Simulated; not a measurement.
Ag2SnO3, one structure, two calculations

Cell: a Materials Project structure (computed, not necessarily an observed phase), taken as it stands.

Space group P6_322 (No. 182); a = 5.6614, c = 12.7298 Å, γ = 120.00°.

| site | Wyckoff | site symmetry | x | y | z |
| --- | --- | --- | --- | --- | --- |
| Ag1 | 6g | .2. | 0.6787 | 0.6787 | 0.0000 |
| Ag3 | 2d | 3.2 | 0.6667 | 0.3333 | 0.2500 |
| Sn9 | 2c | 3.2 | 0.6667 | 0.3333 | 0.7500 |
| Sn10 | 2b | 3.2 | 0.0000 | 0.0000 | 0.7500 |
| O | 12i | 1 | 0.7201 | 0.6662 | 0.8380 |

One atom of each set is listed.

First run. Computed with an electronic-structure code: DFT, PBE, plane waves and PAW, scalar-relativistic, 420 eV cutoff, Γ-centred 4×4×2 k-points, Fermi–Dirac smearing 0.02 eV.

```json
{"site": "Ag1", "V_zz (10²¹ V/m²)": "-15.06", "η": "0.02"}
{"site": "Ag3", "V_zz (10²¹ V/m²)": "3.58", "η": "0.00"}
{"site": "Sn9", "V_zz (10²¹ V/m²)": "3.00", "η": "0.00"}
{"site": "Sn10", "V_zz (10²¹ V/m²)": "3.19", "η": "0.00"}
{"site": "O", "V_zz (10²¹ V/m²)": "-6.67", "η": "0.06"}
```

Second run. The same atoms and settings, except that the mesh is 7×7×3 and the Fermi–Dirac smearing is 0.05 eV.

Q: Given the first result, estimate the second.

A: 

| site | V_zz | η | change of V_zz |
| --- | --- | --- | --- |
| Ag1 | -15.03 | 0.03 | +0.03 |
| Ag3 | 3.63 | 0.00 | +0.05 |
| Sn9 | 3.00 | 0.00 | 0.00 |
| Sn10 | 3.19 | 0.00 | 0.00 |
| O | -6.71 | 0.06 | -0.04 |

The largest change of V_zz is on Ag3, from 3.58 to 3.63. In per cent, |V_zz| changes by 0 to +1 on Ag, 0 on Sn, +1 on O (all sites that start above 2). Isomer shifts (Sn against SnO₂, from the density at the nucleus and a line fitted to measured compounds for each functional; the lines scatter by about 0.1 mm/s, so smaller changes between functionals mean little): Sn9 0.17 → 0.16 mm/s; Sn10 0.18 → 0.17 mm/s.

At this cell the principal stresses reach 5 GPa in size with PBE, which can matter for small gradients. Without spin–orbit coupling (the program notes it for Ag and Sn) the gradients can shift by some per cent, and by up to a factor of two, as the program warns. Semilocal functionals make gaps too small and can close them, so the real compound need not be a metal.

Cost: of two timed runs behind this (inputs of 24 atoms), the shorter needed 72 s of wall time and the longer 2.7 min, on one thread of Arm Neoverse V1. Launch command: `dft run input.yaml --threads 1 --pin off --max-ram 2560MiB --backend cpu --events-out ev --progress --plain --runs-dir out`. The hosts were shared with other jobs. The program was a development build.
